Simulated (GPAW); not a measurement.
**TaTi3 in GPAW: the effect of target pressure**

TaTi3:

```
Ta Ti
1.0
     0.00000    3.26653    3.26653
     3.26653    0.00000    3.26653
     3.26653    3.26653    0.00000
Ta Ti
1 3
Direct
  0.00000 0.00000 0.00000
  0.50000 0.50000 0.50000
  0.75000 0.75000 0.75000
  0.25000 0.25000 0.25000
```

The cell comes from a database or a generator and needn't be the stable form of this composition.

Alike in all runs:

```yaml
Program: GPAW 26.7.0
Task: relaxation of cell and atoms
Functional: PBEsol
Potentials_or_basis: PAW data sets generated in the run's folder for this functional
Cutoff: 600 eV
Basis: pw
k_mesh: 6 × 6 × 6
Occupations: fermi-dirac, width 0.05 eV
Spin: no spin polarisation
```

Each run relaxes the cell or the atoms first.

```tsv
target pressure	target pressure	relaxed volume (Å³/atom)
0 GPa	-	16.71
2 GPa	2 GPa	?
5 GPa	5 GPa	16.14
10 GPa	10 GPa	15.64
20 GPa	20 GPa	14.79
30 GPa	30 GPa	14.10
```

Question: What does the run with target pressure 2 GPa give?

Answer: Relaxed volume 16.48 Å³/atom.

Worked out: In Murnaghan's law V^(-B') rises as a straight line in P. The other rows fit best with B' = 2.9, V0 = 16.71 Å³/atom and B0 = 137 GPa, which gives 16.47 Å³/atom at 2 GPa, against the run's 16.48.

Caveats: the real-space grid changes only in steps as the cell moves; the volume moved by over 15 % at a fixed basis, so the end points are rough (some runs).

Time and hardware: 6 timed runs behind this (PBEsol cell relaxation; inputs of 4 atoms) took 1.9 to 2.5 min of wall time each (median 2.4 min), on one thread of Arm Neoverse V2. The hosts were shared, so the times are rough.
